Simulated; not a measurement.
**PtS: a bulk modulus from differences**

It was relaxed at this level from a Materials Project cell.

Computed with DFT PBE, scalar-relativistic, plane waves, PAW. Settings of the last relaxation (4-atom cell): 420 eV, 10×10×6 k points, Gaussian smearing of 0.02 eV, no spin polarisation.

```cif
data_structure
_symmetry_space_group_name_H-M 'P4_2/mmc'
_symmetry_Int_Tables_number 131
_cell_length_a 3.5316
_cell_length_b 3.5316
_cell_length_c 6.1122
_cell_angle_alpha 90.000
_cell_angle_beta 90.000
_cell_angle_gamma 90.000
_cell_volume 76.23
loop_
_atom_site_label
_atom_site_type_symbol
_atom_site_symmetry_multiplicity
_atom_site_Wyckoff_symbol
_atom_site_fract_x
_atom_site_fract_y
_atom_site_fract_z
_atom_site_occupancy
Pt1 Pt 2 c 0.50000 0.00000 0.50000 1
S1 S 2 e 0.00000 0.00000 0.75000 1
```

The cell was set to several volumes, with shape and atoms relaxed at each where symmetry leaves them free. Pressure is positive in compression, and energies count from the lowest row.

```tsv
row	V (Å³/atom)	P (GPa)	ΔE (meV/atom)	gap on mesh (eV)
1	16.771	20.27	130.6	0.55
2	17.343	?	?	?
3	17.915	8.67	29.4	0.57
4	18.486	4.01	6.9	0.50
5	19.058	-0.01	0.0	0.42
6	19.630	-3.44	6.3	0.33
7	20.202	-6.36	24.0	0.25
8	20.964	-9.57	62.1	0.14
```

Q: Find B = −V·ΔP/ΔV from rows 4 and 6 and from rows 1 and 3, and from the two its slope B′ and its value B0 at zero pressure.

A: Rows 4 and 6 give −(18.486 + 19.630)/2 × (-3.44 − (4.01))/(19.630 − 18.486) = 124.1 GPa at a mean pressure of 0.28 GPa. Rows 1 and 3 give −(16.771 + 17.915)/2 × (8.67 − (20.27))/(17.915 − 16.771) = 175.9 GPa at a mean pressure of 14.47 GPa. So B′ = (175.9 − 124.1)/(14.47 − (0.28)) = 3.65 and B0 = 124.1 − 3.65 × (0.28) = 123.1 GPa. A third-order Birch–Murnaghan fit to all the energies gives B0 = 122.9 GPa and B′ = 4.0.

Q: Estimate the pressure and energy of row 2.

A: From row 5, V0 = 19.058 × (1 + (-0.01)/123.1) = 19.056 Å³/atom. Murnaghan's form P = (B0/B′)·[(V0/V)^B′ − 1] gives (123.1/3.65) × [(19.056/17.343)^3.65 − 1] = 13.84 GPa; the computed pressure is 14.02 GPa, so the estimate is off by -0.18 GPa. The work of compression from row 3, with the mean of the two pressures, gives ΔE = 29.4 + (13.84 + 8.67)/2 × (17.915 − 17.343)/160.2 × 1000 = 69.6 meV/atom (1 eV/Å³ = 160.2 GPa); the computed value is 69.7 meV/atom.

Q: Fit the gap against pressure through the other rows and estimate it at the computed pressure of row 2.

A: Over the 7 rows the mean pressure is 1.9386 GPa and the mean gap is 0.394 eV. The sums of products of deviations are S_xx = 619.7 and S_xy = 8.676, so the slope is 8.676/619.7 = 0.014 (r = 0.88, rms misfit 0.07 eV). At 14.02 GPa the line gives 0.394 + (0.014) × (14.02 − 1.9386) = 0.56 eV. The computed value is 0.61 eV, so the line is off by -0.05 eV, no more than the largest miss among the fitted rows (0.10 eV). The rows follow a line poorly: the gap bends, or the lowest transition changes along the series.

These runs have no spin–orbit coupling, which can matter for Pt. Kohn–Sham gaps at this level usually fall short of measured ones. All volumes keep the k mesh of the relaxed cell. A later test with randomly moved atoms came back to the same energy, though modes that don't fit the test's cell weren't probed.

Wall time of the runs with 4 atoms in the input, where recorded: PBE cell relaxation, 34 s; PBE fixed-volume relaxation (7 runs), 26 to 45 s each. They ran on one thread of Arm Neoverse V2. Launch command: `dft run input.yaml --threads 1 --pin off --max-ram 2560MiB --backend cpu --events-out ev --progress --plain --runs-dir out`. This isn't a like-for-like benchmark. The hosts were shared, so the times are rough. The program was a development build.
